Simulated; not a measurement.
# Te2Pd: the cost of one run

Method: DFT PBE, scalar-relativistic, plane waves, PAW.

The COD entry's cell or inner coordinates are ideal or old and differ from later refinements, so a difference from it is no clean test against experiment.

## (1) The structure to begin with

The structure is trigonal, space group P-3m1 (No. 164). Conventional cell: a = 4.028 Å, b = 4.028 Å, c = 5.118 Å, α = 90.00°, β = 90.00°, γ = 120.00°. Te (site symmetry 3m) is surrounded by 3 Pd at 2.65 Å. Pd (site symmetry -3m) has 6 Te at 2.65 Å as nearest neighbours.

As a file:

```
Te Pd
1.0
     4.02800    0.00000    0.00000
    -2.01400    3.48835    0.00000
     0.00000    0.00000    5.11800
Te Pd
2 1
Direct
  0.33333 0.66667 0.25000
  0.66667 0.33333 0.75000
  0.00000 0.00000 0.00000
```

The start is a polymorph listed in a database, not an invented cell.

## (2) The guess as it stands, on a coarse mesh

Input file input.yaml:

```yaml
crystal:
  lattice:
    - [4.02799985, 0.0, 0.0]
    - [-2.01399992, 3.4883502, 0.0]
    - [0.0, 0.0, 5.11800003]
  atoms:
    - { symbol: Te, position: [0.33333333, 0.66666667, 0.25] }
    - { symbol: Te, position: [0.66666667, 0.33333333, 0.75] }
    - { symbol: Pd, position: [0.0, 0.0, 0.0] }
basis:
  ecutwfc: 420
kpoints:
  mp_grid: { grid: [6, 6, 4] }
hamiltonian:
  xc: pbe
scf:
  occupations: { method: gaussian, width: 0.1 }
  lower_state_search: "off"
output:
  forces: true
  stress: true
  eigenvalues: true
```

On the command line:

```
> dft run input.yaml --threads 1 --pin off --max-ram 2560MiB --backend cpu --events-out ev --progress --plain --runs-dir out
```

What time and memory should one allow on 1 thread of AMD EPYC 7R43 (Zen 3), shared host?

About 4.1 s, with a peak of 0.4 GiB.
